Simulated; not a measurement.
MnRh under changes of volume

One of the cells (13.746 Å³/atom); the others are scaled copies at fixed shape and fractional positions:

```
CELL_PARAMETERS angstrom
2.77893 0.00000 0.00000
0.00000 2.77893 0.00000
0.00000 0.00000 3.56000
ATOMIC_POSITIONS crystal
Rh 0.50000 0.50000 0.50000
Mn 0.00000 0.00000 0.00000
```

| Property | Result |
| --- | --- |
| Program | unnamed code |
| Functional | r2SCAN |
| Potentials or basis | all-electron LAPW, scalar-relativistic |
| Cutoff | 273 eV (chosen from the basis error) |
| Basis error allowed | 0.001 eV/atom |
| k mesh | 10 × 10 × 8 |
| Occupations | fermi-dirac, width 0.05 eV |
| Spin | collinear spin, ferromagnetic start |
| Starting moments | [0.6, 4.0] μB |

| volume (Å³/atom) | energy over the lowest point (meV/atom) | pressure (GPa) | moment (μB per cell) |
| --- | --- | --- | --- |
| 12.921 | 55.96 | 17.0 | 3.82 |
| 13.196 | 31.04 | 12.2 | 3.88 |
| 13.471 | ? | ? | ? |
| 13.746 | 3.84 | 4.1 | 3.99 |
| 14.021 | 0.00 | 0.6 | 4.03 |
| 14.296 | 1.84 | -2.5 | 4.07 |
| 14.571 | 8.74 | -5.3 | 4.10 |

Task: What does the run at 13.471 Å³/atom give?

Result: Energy over the lowest point 13.97 meV/atom; pressure 7.9 GPa; moment 3.94 μB per cell.

Worked out: A Birch-Murnaghan fit of order 3 (a polynomial in V^(-2/3)) to the other rows has its minimum at 14.07 Å³/atom with B0 = V·E''(V) = 165 GPa and B' = 4.5 at fixed shape and positions, which overstates the stiffness. It gives 13.94 meV/atom at 13.471 Å³/atom, against the run's 13.97, and -dE/dV = 7.9 GPa, against 7.9. A parabola through the other rows of the moment, of slope 0.193 μB per Å³/atom there, gives 3.94 μB, against the run's 3.94.

Energies are extrapolated to zero smearing.

Cost: 7 timed runs behind this (r2SCAN single point; inputs of 2 atoms) needed 39 to 51 s of wall time each (median 41 s), on 2 threads of Intel Xeon Platinum 8488C (Sapphire Rapids). Launch command: `dft run input.yaml --threads 2 --pin off --max-ram 6144MiB --backend cpu --events-out ev --progress --plain --runs-dir out`. The hosts were shared, and the program was a development build.
